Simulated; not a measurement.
# LaTe: frozen-core PAW against all-electron methods

```yaml
crystal:
  lattice:
    - [0.00000, 3.21100, 3.21100]
    - [3.21100, 0.00000, 3.21100]
    - [3.21100, 3.21100, 0.00000]
  atoms:
    - { symbol: La, position: [0.00000, 0.00000, 0.00000] }
    - { symbol: Te, position: [0.50000, 0.50000, 0.50000] }
```

Atoms are numbered in the order listed.

The conventional cell has a = 6.422 Å, b = 6.422 Å, c = 6.422 Å, α = 90.00°, β = 90.00°, γ = 90.00°. La (atom 1) has 6 Te at 3.21 Å as nearest neighbours. Around Te (atom 2) lie 6 La at 3.21 Å.

The cell is COD entry 1537884, as deposited and not checked against the literature; nothing was relaxed.

Spin–orbit coupling is left out, though it moves levels of the heavy atoms by tenths of an eV or more.

Methods: DFT, PBE, PAW with the program's default frozen-core files, scalar-relativistic; DFT, PBE, all-electron PAW with datasets made for the crystal, scalar-relativistic; DFT, PBE, all-electron LAPW, scalar-relativistic.

For PAW: a Γ-centred 10×10×10 k mesh, Fermi–Dirac smearing of 0.08 eV, cutoff 420 eV, no spin polarisation. The crystal-made all-electron datasets (AE datasets) take a cutoff of 260 eV at this cell. LAPW targets a basis error of 1 meV/atom. The runs share mesh, smearing and spin set-up. Plane-wave (PAW) pressures include the program's estimate of the Pulay term.

Stress and pressure are positive in compression.

Levels count from the Fermi level.

| quantity | PAW | AE datasets | LAPW |
| --- | --- | --- | --- |
| pressure (GPa) | 1.83 | 1.85 | 1.85 |
| highest filled level at U (eV) | -0.404 | -0.404 | -0.404 |
| lowest empty level at U (eV) | 1.118 | 1.121 | 1.121 |
| highest filled level at Γ (eV) | -0.020 | -0.021 | -0.021 |
| highest filled level at X (eV) | -1.627 | -1.628 | -1.628 |
| lowest empty level at X (eV) | 1.235 | 1.239 | 1.239 |

Run times: 3 timed runs behind this (inputs of 2 atoms) took 17 to 26 s of wall time each, on one thread (processor not recorded). Launch command: `dft run input.yaml --threads 1 --pin off --max-ram 2048MiB --backend cpu --events-out ev --progress --plain --runs-dir out`. The program was a development build.
